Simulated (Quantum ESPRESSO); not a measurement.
Runs of Quantum ESPRESSO 7.5 on PbI2. The structure is trigonal, space group P-3m1 (No. 164). Conventional cell: a = 4.555 Å, b = 4.555 Å, c = 6.977 Å, α = 90.00°, β = 90.00°, γ = 120.00°. Around Pb (site symmetry -3m) lie 6 I at 3.21 Å. I (site symmetry 3m) has 3 Pb at 3.21 Å as nearest neighbours. 

```tsv
task	level	potentials or basis	form of the LDA correlation	gap on the mesh (eV)	pressure (GPa)	V0 of scaled cells (Å³/atom)	B0 (GPa)
band structure	PBEsol	GBRV 1.5 PBEsol	-	2.12	0.0	-	-
band structure	LDA	GBRV 1.5 LDA	PZ81	2.03	-1.1	-	-
equation of state	PBEsol	GBRV 1.5 PBEsol	-	-	-	(b)	(a)
single point	PBEsol	GBRV 1.5 PBEsol	-	2.12	0.0	-	-
equation of state	LDA	GBRV 1.5 LDA	PZ81	-	-	40.20	31
```

Alike in all rows: no spin polarisation; cell as given; k mesh 7 × 7 × 4; cutoff (eV) 612; smearing fermi-dirac 0.05 eV.

Fill in the values left out.

(a) 27; (b) 41.81.

Caveats: spin-orbit coupling is left out, which as a rule narrows the gap of such compounds by several tenths of an eV (some runs); this functional lacks dispersion, which binds the layers, so the pressure and a relaxed spacing across them are unreliable (some runs); some levels on the path didn't converge (some runs); the cell was scaled at fixed shape and fractional positions, which overstates the stiffness of a crystal with free parameters, most of all of layers and chains (some runs); an odd mesh through Γ misses points on the zone boundary, where band edges often lie (some runs).

A k mesh can miss the band edges, and the runs leave out spin-orbit coupling on I, Pb.

Wall time of the runs with 3 atoms in the input: PBEsol single point, 33 s; LDA band structure, 1.8 min; PBEsol band structure, 1.8 min; LDA equation of state, 3.2 min; PBEsol equation of state, 3.3 min. They ran on 2 MPI ranks of Arm Neoverse V2. Launch command of the longest: `OMP_NUM_THREADS=1 mpirun -n 2 pw.x -nk 2 -in pw.in > pw.out`. Each time covers all that its run computed. The hosts were shared, so the times are rough.
